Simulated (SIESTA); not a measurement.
CuAu3:

```
Au Cu
1.0
     3.98000    0.00000    0.00000
     0.00000    3.98000    0.00000
     0.00000    0.00000    3.98000
Au Cu
3 1
Cartesian
  1.9900 1.9900 0.0000
  1.9900 0.0000 1.9900
  0.0000 1.9900 1.9900
  0.0000 0.0000 0.0000
```

Base run:

```yaml
Program: SIESTA 5.4.2
Functional: PBE
Potentials_or_basis: PseudoDojo 0.4 standard (PBE files)
Basis: DZP (energy shift 0.003 Ry; two zetas on semicore shells)
Grid_cutoff: 800 Ry
Energy_shift: 0.003 Ry
k_mesh: 7 × 7 × 7
Occupations: fermi-dirac, width 0.05 eV
Spin: no spin polarisation
```

Its results: band gap on the k mesh none (metal or under the smearing width); pressure 8.7 GPa.

The run is repeated on the same cell with these changes: functional from PBE to PBEsol; potentials or basis from PseudoDojo 0.4 standard (PBE files) to PseudoDojo 0.4 standard (PBEsol files). What comes out?

Band gap on the k mesh none (metal or under the smearing width); pressure 0.1 GPa.

Caveats: short orbitals over semicore shells can move pressures by several GPa; the basis of atomic orbitals isn't converged, which shifts pressures, moduli and gaps.

Wall-clock times with 4 atoms in the input: PBE single point, 82 s on one thread of Arm Neoverse V1; PBEsol single point, 2.2 min on one thread of Intel Xeon Platinum 8259CL (Skylake/Cascade Lake). Launch command: `siesta < CuAu3.fdf > CuAu3.out 2>&1`. This isn't a like-for-like benchmark. The hosts were shared with other jobs.
